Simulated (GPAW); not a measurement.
Crystal: BP.

```
CELL_PARAMETERS angstrom
3.18832 0.00000 0.00000
-1.59416 2.76116 0.00000
0.00000 0.00000 5.29007
ATOMIC_POSITIONS crystal
P 0.33333 0.66667 0.37459
P 0.66667 0.33333 0.87459
B 0.33333 0.66667 0.00041
B 0.66667 0.33333 0.50041
```

Measurements of this composition are mostly on another form, of space group No. 216.

* Program: GPAW 26.7.0
* Task: relaxation of cell and atoms
* Functional: revPBE
* Dispersion: D3(BJ)
* Potentials or basis: the program's PAW data sets (release 1.2.1) made for this functional
* Cutoff: 800 eV
* Basis: pw
* k mesh: 7 × 7 × 4
* Occupations: fermi-dirac, width 0.05 eV
* Spin: no spin polarisation

At the start: pressure -5.0 GPa; volume 11.64 Å³/atom.

Q: How do energy, volume and symmetry change on relaxing?

A: Over 3 steps the energy falls by 5.2 meV/atom and the volume is 11.29 Å³/atom (-3.0 %); space group P6_3mc (No. 186, to 0.05 Å).

The path:
```csv
step,energy change (eV),largest force (eV/Å),pressure (GPa),volume (Å³)
1,0.0000,0.0119,-4.98,46.57
2,-0.0051,0.0069,-4.37,46.39
3,-0.0207,0.0145,0.12,45.16
```

Final structure:
```
CELL_PARAMETERS angstrom
3.15648 0.00000 0.00000
-1.57824 2.73359 0.00000
0.00000 0.00000 5.23392
ATOMIC_POSITIONS crystal
P 0.33333 0.66667 0.37441
P 0.66667 0.33333 0.87441
B 0.33333 0.66667 0.00059
B 0.66667 0.33333 0.50059
```

Caveat: the real-space grid changes only in steps as the cell moves.

Time and hardware: the revPBE+D3(BJ) cell relaxation behind this (4 atoms in its input) took 72 s (wall time) on one thread of Arm Neoverse V1. The host was shared with other jobs.
